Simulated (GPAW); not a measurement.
Write an ASE script for GPAW 26.7.0 that does the following.

```
Task                : relaxation of cell and atoms
Functional          : PBEsol
Potentials or basis : PAW data sets generated in the run's folder for this functional
Cutoff              : 600 eV
Basis               : pw
k mesh              : 8 × 8 × 8
Occupations         : fermi-dirac, width 0.05 eV
Spin                : no spin polarisation
Target pressure     : 2 GPa
Maxiter             : 150
Optimizer           : BFGS
Fmax                : 0.02 eV/Å
Max steps           : 60
Target pressure     : 2 GPa
Convergence         : density=1e-05 forces=0.0001
```

Ge:

```
CELL_PARAMETERS angstrom
0.00000 2.82891 2.82891
2.82891 0.00000 2.82891
2.82891 2.82891 0.00000
ATOMIC_POSITIONS crystal
Ge 0.75000 0.75000 0.75000
Ge 0.50000 0.50000 0.50000
```

The input as run:

run.py

```python
from ase import Atoms
from ase.filters import FrechetCellFilter
from ase.io import write
from ase.optimize import BFGS
from ase.units import GPa
from gpaw import GPAW, PW, setup_paths

setup_paths.insert(0, '.')

atoms = Atoms(['Ge', 'Ge'],
              cell=[[0.0, 2.82891, 2.82891],
                    [2.82891, 0.0, 2.82891],
                    [2.82891, 2.82891, 0.0]],
              scaled_positions=[[0.75, 0.75, 0.75],
                                [0.5, 0.5, 0.5]],
              pbc=True)

calc = GPAW(mode=PW(600),
            xc='PBEsol',
            kpts={'size': (8, 8, 8), 'gamma': True},
            occupations={'name': 'fermi-dirac', 'width': 0.05},
            nbands=11,
            convergence={'density': 1e-05, 'forces': 0.0001},
            maxiter=150,
            txt='gpaw.txt')
atoms.calc = calc
opt = BFGS(FrechetCellFilter(atoms, scalar_pressure=2 * GPa), trajectory='relax.traj', logfile='-')
done = opt.run(fmax=0.02, steps=60)
calc.write('gs.gpw')
write('result.traj', atoms)
print('Converged:', done)
print('Cell:', atoms.cell.cellpar().round(4))
print('Volume:', round(atoms.get_volume(), 4))
print(atoms.get_scaled_positions().round(5))
```

Potentials or basis: PAW data sets generated in the run's folder for this functional, pw.

Command:

```bash
$ gpaw-setup -f PBEsol Ge
$ OMP_NUM_THREADS=1 python run.py
```

Results of the run:

```json
{"Relaxed volume": "22.31 Å³/atom", "Relaxed cell": "a = 3.981 Å, b = 3.981 Å, c = 3.981 Å, α = 60.00°, β = 60.00°, γ = 60.00°", "Space group after relaxing (to 0.05 Å)": "Fd-3m (No. 227)", "Energy change on relaxing (the enthalpy is what falls)": "+3.1 meV/atom", "Ionic steps": "3", "Pressure after relaxing": "2.0 GPa", "Band gap on the k mesh": "0.18 eV, direct"}
```

Caveat: the real-space grid changes only in steps as the cell moves.

Wall time 22 s on 1 thread of Arm Neoverse V2 (shared host), peak memory 0.16 GiB.
